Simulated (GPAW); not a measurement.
# LiF (Griceite) (Fm-3m) in GPAW: further runs, part 2 of 2

GPAW 26.7.0. The steps go on from the part before.

## 3. Equation of state, PBE

Input file run.py:

```python
from ase.eos import EquationOfState
from ase.io import Trajectory, read
from ase.units import GPa
from gpaw import GPAW, PW, setup_paths

setup_paths.insert(0, '.')

atoms = read('LiF.xyz')

traj = Trajectory('eos.traj', 'w')
volumes, energies = [], []
for x in [0.94, 0.96, 0.98, 1.0, 1.02, 1.04, 1.06]:
    a = atoms.copy()
    a.set_cell(atoms.cell * x**(1 / 3), scale_atoms=True)
    calc = GPAW(mode=PW(800),
                xc='PBE',
                kpts={'size': (11, 11, 11), 'gamma': True},
                occupations={'name': 'fermi-dirac', 'width': 0.05},
                nbands=11,
                convergence={'density': 1e-05, 'energy': 1e-05},
                maxiter=150,
                txt=f'eos-{x:.2f}.txt')
    a.calc = calc
    energies.append(a.get_potential_energy(force_consistent=True))
    volumes.append(a.get_volume())
    p = -a.get_stress()[:3].mean() / GPa
    calc.write(f'eos-{x:.2f}.gpw')
    traj.write(a)
    print(f'{x:.2f} {volumes[-1]:10.4f} A^3 {energies[-1]:14.6f} eV {p:9.3f} GPa', flush=True)

v0, e0, B = EquationOfState(volumes, energies, eos='birchmurnaghan').fit()
print(f'V0 = {v0:.4f} A^3, E0 = {e0:.6f} eV, B0 = {B / GPa:.2f} GPa')
```

Input file LiF.xyz:

```xyz
2
Lattice="0.0000000000 2.0140000000 2.0140000000 2.0140000000 0.0000000000 2.0140000000 2.0140000000 2.0140000000 0.0000000000" Properties=species:S:1:pos:R:3 pbc="T T T"
F      2.0140000000      2.0140000000      2.0140000000
Li     0.0000000000      0.0000000000      0.0000000000
```

Potentials or basis: PAW data sets generated in the run's folder for this functional, pw.

Started as:

```console
gpaw-setup -f PBE F Li
OMP_NUM_THREADS=1 python run.py
```

The program printed:

```text
__  _  _
 | _ |_)|_||  |
 |__||  | ||/\| - 26.7.0

Input parameters:
  mode=PW(ecut=800.0),
  convergence={'density': 1e-05, 'energy': 1e-05},
  kpts=MonkhorstPack(size=(11, 11, 11), gamma=True),
  maxiter=150,
  nbands=11,
  occupations=Occupations(name='fermi-dirac', width=0.05),
  xc=XC(name='PBE')

Diagonalizing LCAO Hamiltonian
Converting LCAO to pw mode

              F

       Li

Atoms  # Å, Bohr magnetons
|   | symbol |        x |        y |        z |    initial magnetic moments |
|---|--------|----------|----------|----------|-----------------------------|
| 0 |      F | 1.972886 | 1.972886 | 1.972886 | ( 0.0000,  0.0000,  0.0000) |
| 1 |     Li | 0.000000 | 0.000000 | 0.000000 | ( 0.0000,  0.0000,  0.0000) |

Unit cell  # Å
| periodic |        x |        y |        z |  lengths |    angles |
|----------|----------|----------|----------|----------|-----------|
|      yes | 0.000000 | 1.972886 | 1.972886 | 2.790083 | 60.000000 |
|      yes | 1.972886 | 0.000000 | 1.972886 | 2.790083 | 60.000000 |
|      yes | 1.972886 | 1.972886 | 0.000000 | 2.790083 | 60.000000 |

Number of symmetries: 48
Symmetry operations  # r_c * U_cc + t_c -> r_c
|    | kind |            matrix            |
|----|------|------------------------------|
|  0 |  σ   |  1, 0, 0,  1, 0,-1,  1,-1, 0 |
|  1 |  C2  |  1, 0, 0,  1,-1, 0,  1, 0,-1 |
|  2 |  E   |  1, 0, 0,  0, 1, 0,  0, 0, 1 |
|  3 |  σ   |  1, 0, 0,  0, 0, 1,  0, 1, 0 |
|  4 |  C4  |  1, 0,-1,  1, 0, 0,  1,-1, 0 |
|  5 |  S6  |  1, 0,-1,  1,-1, 0,  1, 0, 0 |
[... 162 lines left out ...]
  ecut: 6400.0  # eV

xc functional:
  name: PBE with 2 nearest neighbor stencil

convergence criteria:
- Maximum integral of absolute [dens]ity change: 1e-05 electrons / valence electron
- Maximum [total energy] change in last 3 cyles: 1e-05 eV / valence electron
- Maximum integral of absolute [eigenst]ate change: 4e-08 eV^2 / valence electron
maximum number of iterations: 150

SCF iterations
|iter     | |      energy | eigst |  dens |
|---------|-|-------------|-------|-------|
|iter:   1| |   -9.779954 | -0.29 |       |
|iter:   2| |   -9.710303 | -2.49 | -1.08 |
|iter:   3| |   -9.531517 | -1.08 | -1.12 |
|iter:   4| |   -9.542617 | -3.54 | -1.57 |
|iter:   5| |   -9.547691 | -3.47 | -1.88 |
|iter:   6| |   -9.547719 | -5.77 | -3.03 |
|iter:   7| |   -9.547728c| -6.07 | -3.37 |
|iter:   8| |   -9.547728c| -8.11c| -4.70 |
|iter:   9| |   -9.547728c| -7.88c| -5.07c|

Converged in 9 steps
Energy contributions relative to reference atoms: (reference = -2916.868770)

Energy contributions:
  Kinetic:          12.900124
  Coulomb:         -12.281419
  Zero:              0.092653
  External:          0.000000
  Xc:              -10.259086
  Entropy:          -0.000000
  Spinorbit:         0.000000
  ----------------------------
  Free energy:      -9.547728
  Extrapolated:     -9.547728

dipole moment: (-2.264329, -2.264329, -2.264329)  # |e|*Ang

Fermi level: 3.608
Eigenvalues  # (at kpt = [0.000, 0.000, 0.000])
| band index |      eig [eV] | occ [0-2] |
|------------|---------------|-----------|
|          0 |       -20.495 |     2.000 |
|          1 |        -0.280 |     2.000 |
|          2 |        -0.280 |     2.000 |
|          3 |        -0.280 |     2.000 |
|          4 |         9.344 |     0.000 |
|          5 |        24.518 |     0.000 |
|          6 |        24.518 |     0.000 |
|          7 |        24.518 |     0.000 |
|          8 |        24.645 |     0.000 |
|          9 |        24.645 |     0.000 |
|         10 |        24.645 |     0.000 |

Gap: 9.624 eV
Transition (v -> c):
  (s=0, k=0, n=3, [0.00, 0.00, 0.00]) -> (s=0, k=0, n=4, [0.00, 0.00, 0.00])
No difference between direct/indirect transitions

Stress tensor  # eV/Ang^3
|         x |         y |         z |
|-----------|-----------|-----------|
| -0.036629 | -0.000000 | -0.000000 |
| -0.000000 | -0.036629 |  0.000000 |
| -0.000000 |  0.000000 | -0.036629 |

# Writing to eos-0.94.gpw (mode='')
```

Run time: 52 s. Hardware: 1 thread of Arm Neoverse V2, shared host; peak memory 0.19 GiB.

Results:

| Item | Value |
| --- | --- |
| Equilibrium volume | 8.45 Å³/atom (rough: see the caveat) |
| Bulk modulus | 68 GPa (rough) |

Energy against volume, from the lowest point:
```
volume (Å³/atom)  energy (meV/atom)
           7.679              17.46
           7.842              10.46
           8.006               5.38
           8.169               2.05
           8.333               0.30
           8.496               0.00
           8.659               1.01
```

Caveat: the data sets keep Ga 3d, Li 1s and Be 1s frozen, and some such compounds lay over 1.5 % in volume off other programs.

## 4. Band structure, WC

Input file run.py:

```python
from ase.dft.bandgap import bandgap
from ase.io import read, write
from ase.units import GPa
from gpaw import GPAW, PW, setup_paths

setup_paths.insert(0, '.')

atoms = read('LiF.xyz')

calc = GPAW(mode=PW(800),
            xc='WC',
            kpts={'size': (11, 11, 11), 'gamma': True},
            occupations={'name': 'fermi-dirac', 'width': 0.05},
            nbands=11,
            convergence={'density': 1e-05, 'energy': 1e-05},
            maxiter=150,
            txt='gpaw.txt')
atoms.calc = calc
energy = atoms.get_potential_energy()
forces = atoms.get_forces()
stress = atoms.get_stress()
calc.write('gs.gpw')
write('result.traj', atoms)
print(f'Energy: {energy:.6f} eV')
print('Forces (eV/A):')
print(forces.round(4))
print('Stress (GPa):', (stress / GPa).round(3))
print('Fermi level:', round(calc.get_fermi_level(), 4), 'eV')
print(f'Gap: {bandgap(calc)[0]:.4f} eV, direct: {bandgap(calc, direct=True)[0]:.4f} eV')

path = atoms.cell.bandpath('GXWKGLUWLK,UX', npoints=60, eps=1e-4)
bs_calc = calc.fixed_density(kpts=path, symmetry='off', nbands=18,
                             convergence={'bands': 'CBM+6.0', 'eigenstates': 1e-6}, txt='bands.txt')
bs = bs_calc.band_structure()
bs.write('bs.json')
print(f'Gap on the path: {bandgap(bs_calc)[0]:.4f} eV')
```

LiF.xyz is that of step 3.

Potentials or basis: PAW data sets generated in the run's folder for this functional, pw.

Started as:

```console
gpaw-setup -f WC F Li
OMP_NUM_THREADS=1 python run.py
```

gpaw.txt:

```text
__  _  _
 | _ |_)|_||  |
 |__||  | ||/\| - 26.7.0

Input parameters:
  mode=PW(ecut=800.0),
  convergence={'density': 1e-05, 'energy': 1e-05},
  kpts=MonkhorstPack(size=(11, 11, 11), gamma=True),
  maxiter=150,
  nbands=11,
  occupations=Occupations(name='fermi-dirac', width=0.05),
  xc=XC(name='WC')

Diagonalizing LCAO Hamiltonian
Converting LCAO to pw mode

              F

       Li

Atoms  # Å, Bohr magnetons
|   | symbol |        x |        y |        z |    initial magnetic moments |
|---|--------|----------|----------|----------|-----------------------------|
| 0 |      F | 2.014000 | 2.014000 | 2.014000 | ( 0.0000,  0.0000,  0.0000) |
| 1 |     Li | 0.000000 | 0.000000 | 0.000000 | ( 0.0000,  0.0000,  0.0000) |

Unit cell  # Å
| periodic |        x |        y |        z |  lengths |    angles |
|----------|----------|----------|----------|----------|-----------|
|      yes | 0.000000 | 2.014000 | 2.014000 | 2.848226 | 60.000000 |
|      yes | 2.014000 | 0.000000 | 2.014000 | 2.848226 | 60.000000 |
|      yes | 2.014000 | 2.014000 | 0.000000 | 2.848226 | 60.000000 |

Number of symmetries: 48
Symmetry operations  # r_c * U_cc + t_c -> r_c
|    | kind |            matrix            |
|----|------|------------------------------|
|  0 |  σ   |  1, 0, 0,  1, 0,-1,  1,-1, 0 |
|  1 |  C2  |  1, 0, 0,  1,-1, 0,  1, 0,-1 |
|  2 |  E   |  1, 0, 0,  0, 1, 0,  0, 0, 1 |
|  3 |  σ   |  1, 0, 0,  0, 0, 1,  0, 1, 0 |
|  4 |  C4  |  1, 0,-1,  1, 0, 0,  1,-1, 0 |
|  5 |  S6  |  1, 0,-1,  1,-1, 0,  1, 0, 0 |
|  6 |  σ   |  1, 0,-1,  0, 1,-1,  0, 0,-1 |
|  7 |  C3  |  1, 0,-1,  0, 0,-1,  0, 1,-1 |
|  8 |  S6  |  1,-1, 0,  1, 0, 0,  1, 0,-1 |
|  9 |  C4  |  1,-1, 0,  1, 0,-1,  1, 0, 0 |
| 10 |  C3  |  1,-1, 0,  0,-1, 1,  0,-1, 0 |
| 11 |  σ   |  1,-1, 0,  0,-1, 0,  0,-1, 1 |
| 12 |  σ   |  0, 1, 0,  1, 0, 0,  0, 0, 1 |
| 13 |  C4  |  0, 1, 0,  0, 1,-1, -1, 1, 0 |
| 14 |  C3  |  0, 1, 0,  0, 0, 1,  1, 0, 0 |
| 15 |  S6  |  0, 1, 0, -1, 1, 0,  0, 1,-1 |
| 16 |  C2  |  0, 1,-1,  1, 0,-1,  0, 0,-1 |
| 17 |  σ   |  0, 1,-1,  0, 1, 0, -1, 1, 0 |
| 18 |  S4  |  0, 1,-1,  0, 0,-1,  1, 0,-1 |
| 19 |  C4  |  0, 1,-1, -1, 1, 0,  0, 1, 0 |
| 20 |  C3  |  0, 0, 1,  1, 0, 0,  0, 1, 0 |
| 21 |  σ   |  0, 0, 1,  0, 1, 0,  1, 0, 0 |
| 22 |  S6  |  0, 0, 1,  0,-1, 1, -1, 0, 1 |
| 23 |  C4  |  0, 0, 1, -1, 0, 1,  0,-1, 1 |
| 24 |  S4  |  0, 0,-1,  1, 0,-1,  0, 1,-1 |
| 25 |  C3  |  0, 0,-1,  0, 1,-1,  1, 0,-1 |
| 26 |  C2  |  0, 0,-1,  0,-1, 0, -1, 0, 0 |
| 27 |  S6  |  0, 0,-1, -1, 0, 0,  0,-1, 0 |
| 28 |  S4  |  0,-1, 1,  1,-1, 0,  0,-1, 0 |
| 29 |  C4  |  0,-1, 1,  0, 0, 1, -1, 0, 1 |
| 30 |  C2  |  0,-1, 1,  0,-1, 0,  1,-1, 0 |
| 31 |  σ   |  0,-1, 1, -1, 0, 1,  0, 0, 1 |
| 32 |  C3  |  0,-1, 0,  1,-1, 0,  0,-1, 1 |
| 33 |  S6  |  0,-1, 0,  0, 0,-1, -1, 0, 0 |
| 34 |  S4  |  0,-1, 0,  0,-1, 1,  1,-1, 0 |
| 35 |  C2  |  0,-1, 0, -1, 0, 0,  0, 0,-1 |
| 36 |  C2  | -1, 1, 0,  0, 1, 0,  0, 1,-1 |
| 37 |  S6  | -1, 1, 0,  0, 1,-1,  0, 1, 0 |
| 38 |  S4  | -1, 1, 0, -1, 0, 1, -1, 0, 0 |
| 39 |  C3  | -1, 1, 0, -1, 0, 0, -1, 0, 1 |
| 40 |  S6  | -1, 0, 1,  0, 0, 1,  0,-1, 1 |
| 41 |  C2  | -1, 0, 1,  0,-1, 1,  0, 0, 1 |
| 42 |  C3  | -1, 0, 1, -1, 1, 0, -1, 0, 0 |
| 43 |  S4  | -1, 0, 1, -1, 0, 0, -1, 1, 0 |
| 44 |  C2  | -1, 0, 0,  0, 0,-1,  0,-1, 0 |
| 45 |  i   | -1, 0, 0,  0,-1, 0,  0, 0,-1 |
| 46 |  σ   | -1, 0, 0, -1, 1, 0, -1, 0, 1 |
| 47 |  C2  | -1, 0, 0, -1, 0, 1, -1, 1, 0 |

BZ-sampling:
  Number of BZ points: 1331
  Number of IBZ points: 56

  Monkhorst-Pack size: [11, 11, 11]
  Monkhorst-Pack shift: [0, 0, 0]

K-points  # in reciprocal-cell coordinates
|     |                                coordinates |     weight |
|-----|--------------------------------------------|------------|
|   0 | (  0.00000000,   0.00000000,   0.00000000) | 0.00075131 |
|   1 | (  0.09090909,   0.09090909,   0.00000000) | 0.00450789 |
|   2 | (  0.09090909,   0.09090909,   0.09090909) | 0.00601052 |
|   3 | (  0.18181818,   0.09090909,   0.09090909) | 0.00901578 |
|   4 | (  0.18181818,   0.18181818,   0.00000000) | 0.00450789 |
|   5 | (  0.18181818,   0.18181818,   0.09090909) | 0.01803156 |
|   6 | (  0.18181818,   0.18181818,   0.18181818) | 0.00601052 |
|   7 | (  0.27272727,   0.18181818,   0.09090909) | 0.01803156 |
|   8 | (  0.27272727,   0.18181818,   0.18181818) | 0.01803156 |
|   9 | (  0.27272727,   0.27272727,   0.00000000) | 0.00450789 |
| ... |                                            |            |
|  55 | (  0.45454545,   0.45454545,   0.45454545) | 0.00601052 |

Plane wave coefficients: 869
Cutoff: 800.0 eV

Spin-components: 1 (collinear spins)
Bands:           11
Projectors:      10
Spin-degeneracy: 2
Datatype:        complex128

Parallelization:
  kpt:    1
  domain: 1
  band:   1

Density:
  Valence electrons: 8.0
  Components: 1
  Grid points: [20 20 20]
  Charge: 0.0  # |e|

Potential:
  Grid points: [20 20 20]

species:
  F:
    name:    Fluorine
    Z:       9.0
    valence: 7
    core:    2
    charge:  0.0  # [|e|]
    compensation charges:
      type: gauss
      rc: 0.20  # [Å]
      lmax: 2
    cutoffs:
      filter: 1.14  # [Å]
      core: 0.74  # [Å]
    projectors
    | kind |    occ | energy [eV] | rcut [Å] |
    |------|--------|-------------|----------|
    |   2s |  2.000 |     -29.742 |    0.635 |
    |   2p |  5.000 |     -11.086 |    0.635 |
    |    s |        |      -2.530 |    0.635 |
    |    p |        |      16.125 |    0.635 |
    |    d |        |       0.000 |    0.635 |

    Using partial waves for F as LCAO basis

  Li:
    name:    Lithium
    Z:       3.0
    valence: 1
    core:    2
    charge:  0.0  # [|e|]
    compensation charges:
      type: gauss
      rc: 0.33  # [Å]
      lmax: 2
    cutoffs:
      filter: 1.91  # [Å]
      core: 2.55  # [Å]
    projectors
    | kind |    occ | energy [eV] | rcut [Å] |
    |------|--------|-------------|----------|
    |   2s |  1.000 |      -2.816 |    1.058 |
    |   2p |  0.000 |      -1.042 |    1.058 |
    |    s |        |      24.396 |    1.058 |
    |    p |        |      26.169 |    1.058 |
    |    d |        |       0.000 |    1.058 |

    Using partial waves for Li as LCAO basis

Reference energy: -2911.973812  # eV

eigensolver:
  PPCG
  Converge bands: occupied
  niter=2

density mixing:
  MSR1-Mixer
  Pratt-step length: 0.05
  Maximum mixing coefficient: 0.75
  Old densities: 10
  SVD Regularization: 0.005
  Good broyden scale: 1.0
  Trust region scale: 1.0
  Backstep threshold: 4.0
  History deletion threshold: 6.0
  Fourier metric: weight=20.0, sigma=0.015

occupation numbers:
  Fermi-Dirac:
    width: 0.0500  # eV

poisson solver:
  ecut: 6400.0  # eV

xc functional:
  name: WC with 2 nearest neighbor stencil

convergence criteria:
- Maximum integral of absolute [dens]ity change: 1e-05 electrons / valence electron
- Maximum [total energy] change in last 3 cyles: 1e-05 eV / valence electron
- Maximum integral of absolute [eigenst]ate change: 4e-08 eV^2 / valence electron
maximum number of iterations: 150

SCF iterations
|iter     | |      energy | eigst |  dens |
|---------|-|-------------|-------|-------|
|iter:   1| |   -9.842864 | -0.27 |       |
|iter:   2| |   -9.794610 | -2.49 | -1.10 |
|iter:   3| |   -9.705594 | -1.17 | -1.14 |
|iter:   4| |   -9.719647 | -3.62 | -1.58 |
|iter:   5| |   -9.725085 | -3.66 | -1.89 |
|iter:   6| |   -9.725119 | -5.17 | -2.98 |
|iter:   7| |   -9.725128c| -6.01 | -3.33 |
|iter:   8| |   -9.725129c| -7.51c| -4.66 |
|iter:   9| |   -9.725129c| -8.01c| -5.02c|

Converged in 9 steps
Energy contributions relative to reference atoms: (reference = -2911.973812)

Energy contributions:
  Kinetic:          10.944299
  Coulomb:         -10.919919
  Zero:              0.083705
  External:          0.000000
  Xc:               -9.833214
  Entropy:          -0.000000
  Spinorbit:         0.000000
  ----------------------------
  Free energy:      -9.725129
  Extrapolated:     -9.725129

dipole moment: (-2.295801, -2.295801, -2.295801)  # |e|*Ang

Fermi level: 2.988
Eigenvalues  # (at kpt = [0.000, 0.000, 0.000])
| band index |      eig [eV] | occ [0-2] |
|------------|---------------|-----------|
|          0 |       -20.743 |     2.000 |
|          1 |        -0.835 |     2.000 |
|          2 |        -0.835 |     2.000 |
|          3 |        -0.835 |     2.000 |
|          4 |         8.072 |     0.000 |
|          5 |        23.142 |     0.000 |
|          6 |        23.142 |     0.000 |
|          7 |        23.142 |     0.000 |
|          8 |        23.281 |     0.000 |
|          9 |        23.281 |     0.000 |
|         10 |        23.281 |     0.000 |

Gap: 8.908 eV
Transition (v -> c):
  (s=0, k=0, n=3, [0.00, 0.00, 0.00]) -> (s=0, k=0, n=4, [0.00, 0.00, 0.00])
No difference between direct/indirect transitions

Forces  # eV/Ang
|       x |       y |        z |
|---------|---------|----------|
| 0.00000 | 0.00000 | -0.00000 |  # F    0
| 0.00000 | 0.00000 |  0.00000 |  # Li   1

Stress tensor  # eV/Ang^3
|        x |         y |         z |
|----------|-----------|-----------|
| 0.012887 |  0.000000 |  0.000000 |
| 0.000000 |  0.012887 | -0.000000 |
| 0.000000 | -0.000000 |  0.012887 |

# Writing to gs.gpw (mode='')
```

Run time: 13 s. Hardware: 1 thread of Arm Neoverse V2, shared host; peak memory 0.18 GiB.

What came out:

```
Free energy             : -9.7251 eV
Pressure                : -2.1 GPa
Band gap on the k mesh  : 8.91 eV, direct
Band gap along the path : 8.91 eV, direct
```

Levels at the corners of the path, in eV from the valence-band top:
```
point  band 1  band 2  band 3  band 4  band 5  band 6
    Γ  -19.91    0.00    0.00    0.00    8.91   23.98
    X  -19.16   -3.05   -1.01   -1.01   14.67   16.21
    W  -19.18   -2.11   -2.11   -0.81   14.89   14.89
    K  -19.20   -2.54   -1.59   -0.74   14.32   14.75
    Γ  -19.91    0.00    0.00    0.00    8.91   23.98
    L  -19.43   -2.57   -0.23   -0.23   10.62   16.56
    U  -19.20   -2.54   -1.59   -0.74   14.32   14.75
    W  -19.18   -2.11   -2.11   -0.81   14.89   14.89
    L  -19.43   -2.57   -0.23   -0.23   10.62   16.56
    K  -19.20   -2.54   -1.59   -0.74   14.32   14.75
    U  -19.20   -2.54   -1.59   -0.74   14.32   14.75
    X  -19.16   -3.05   -1.01   -1.01   14.67   16.21
```

Caveat: the data sets keep Ga 3d, Li 1s and Be 1s frozen, and some such compounds lay over 1.5 % in volume off other programs.

## 5. Equation of state, revPBE+D3

Input file run.py:

```python
from ase import Atoms
from ase.calculators.mixing import SumCalculator
from ase.eos import EquationOfState
from ase.io import Trajectory
from ase.units import GPa
from dftd3.ase import DFTD3
from gpaw import GPAW, PW

atoms = Atoms(['F', 'Li'],
              cell=[[0.0, 2.014, 2.014],
                    [2.014, 0.0, 2.014],
                    [2.014, 2.014, 0.0]],
              scaled_positions=[[0.5, 0.5, 0.5],
                                [0.0, 0.0, 0.0]],
              pbc=True)

traj = Trajectory('eos.traj', 'w')
volumes, energies = [], []
for x in [0.94, 0.96, 0.98, 1.0, 1.02, 1.04, 1.06]:
    a = atoms.copy()
    a.set_cell(atoms.cell * x**(1 / 3), scale_atoms=True)
    calc = GPAW(mode=PW(800),
                xc='revPBE',
                kpts={'size': (11, 11, 11), 'gamma': True},
                occupations={'name': 'fermi-dirac', 'width': 0.05},
                nbands=11,
                convergence={'density': 1e-05, 'energy': 1e-05},
                maxiter=150,
                txt=f'eos-{x:.2f}.txt')
    a.calc = SumCalculator([calc, DFTD3(method='revpbe', damping='d3zero')])
    energies.append(a.get_potential_energy())
    volumes.append(a.get_volume())
    p = -a.get_stress()[:3].mean() / GPa
    calc.write(f'eos-{x:.2f}.gpw')
    traj.write(a)
    print(f'{x:.2f} {volumes[-1]:10.4f} A^3 {energies[-1]:14.6f} eV {p:9.3f} GPa', flush=True)

v0, e0, B = EquationOfState(volumes, energies, eos='birchmurnaghan').fit()
print(f'V0 = {v0:.4f} A^3, E0 = {e0:.6f} eV, B0 = {B / GPa:.2f} GPa')
```

Potentials or basis: the program's PAW data sets (release 1.2.1) made for this functional, pw.

Started as:

```console
OMP_NUM_THREADS=1 python run.py
```

Wall time 54 s (1 thread of Arm Neoverse V2, shared host); peak memory 0.23 GiB.

Results (log left out):

```
Equilibrium volume : 8.34 Å³/atom (rough: see the caveat)
Bulk modulus       : 67 GPa (rough)
```

Energy against volume, from the lowest point:
```tsv
volume (Å³/atom)	energy (meV/atom)
7.679	12.56
7.842	6.84
8.006	2.95
8.169	0.73
8.333	0.00
8.496	0.60
8.659	2.42
```

Caveat: the data sets keep Ga 3d, Li 1s and Be 1s frozen, and some such compounds lay over 1.5 % in volume off other programs.
